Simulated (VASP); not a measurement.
The system is MnCl2.

```
Mn Cl
1.0
     1.84300    1.06406    5.82333
    -1.84300    1.06406    5.82333
     0.00000   -2.12811    5.82333
Mn Cl
1 2
Direct
  0.00000 0.00000 0.00000
  0.25000 0.25000 0.25000
  0.75000 0.75000 0.75000
```

| Quantity | Value |
| --- | --- |
| Program | VASP 6.6.1 |
| Task | relaxation of cell and atoms |
| Functional | PBE |
| Dispersion | D3(BJ) |
| Potentials or basis | VASP PAW PBE potentials, release 64 (Mn_pv, Cl) |
| Cutoff | 600 eV |
| k mesh | 9 × 9 × 9 |
| Occupations | gaussian, width 0.03 eV |
| Spin | collinear spin, ferromagnetic start |
| Starting moments | [4.0, 0.0, 0.0] μB |

At the start: pressure -2.5 GPa; volume 22.84 Å³/atom.

Problem. Where does the relaxation end?

Solution. Over 9 steps the energy falls by 14.0 meV/atom and the volume is 22.48 Å³/atom (-1.6 %); space group R-3m (No. 166, to 0.05 Å); moment 5.00 μB per cell.

The path:
```
step  energy change (eV)  largest force (eV/Å)  pressure (GPa)  volume (Å³)
   1              0.0000                0.5214           -2.49        68.52
   2             -0.0356                0.0410            0.78        65.05
   3             -0.0365                0.1118            0.28        65.51
   4             -0.0382                0.0887            0.22        65.78
   5             -0.0406                0.0243            0.06        66.61
   6             -0.0406                0.0164            0.03        66.71
   7             -0.0411                0.0130            0.03        66.86
   8             -0.0420                0.0031            0.04        67.30
   9             -0.0421                0.0004            0.03        67.44
```

Final structure:
```
Mn Cl
1.0
     1.82862    1.05575    5.82214
    -1.82862    1.05575    5.82214
     0.00000   -2.11151    5.82214
Mn Cl
1 2
Direct
  0.00000 0.00000 0.00000
  0.25365 0.25365 0.25365
  0.74635 0.74635 0.74635
```

Caveat: a cell with one magnetic atom can't hold antiferromagnetic order, which such compounds often take.

Cost: the PBE+D3(BJ) cell relaxation behind this (3 atoms in its input) took 33 min of wall time on one MPI rank of Intel Xeon 6975P-C (Granite Rapids). The command was `mpirun -np 1 vasp_std > vasp.out`. The host was shared with other jobs.
